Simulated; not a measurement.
## SnPt: strain energy, fitted

SnPt, P6_3/mmc, a = 4.124 Å, c = 5.439 Å. The structure is a COD entry; whether it is the stable form wasn't checked. The program: PBEsol, PAW, 420 eV, Γ-centred 12×12×10 mesh on 4 atoms, Gaussian smearing 0.10 eV; no spin polarisation. Series: equal strain along all axes, cell held, atoms fixed by symmetry; x is the strain in per cent. y is the free energy over the unstrained cell, V0 = 20.029 Å³/atom.

```
x (%) y (meV/atom)
 -3.0             ?
 -2.0         36.83
 -1.0          8.88
  0.0          0.00
  1.0          7.92
  2.0         30.56
  3.0         66.05
```

Fit y = c2 x² + c3 x³ to the other rows, turn c2 into a modulus, and predict the missing energy.

Least squares on the rows shown. y = 8.4479 x² − 0.37322 x³. In eV per unit strain² c2 is 84.48; the stiffness is B for this strain (E = 9/2 B V0 ε², shape held): 2 × 84.48 × 160.2 / (9 × 20.029) = 150 GPa. At x = -3.0 the fit asked for gives 86.11 meV/atom. The run gave 86.34 meV/atom, so the fit is 0.23 meV/atom too low, within twice the rms miss on the fitted rows (0.14 meV/atom).

Spin–orbit coupling is left out, which can shift energies with elements as heavy as these.

Cost: 7 of the runs behind this (PBEsol single point; inputs of 4 atoms) took 14 to 18 s of wall time each (median 16 s), on one thread of Arm Neoverse V1 or Intel Xeon Platinum 8259CL (Skylake/Cascade Lake). The hosts were shared, so the times are rough. The program was a development build.
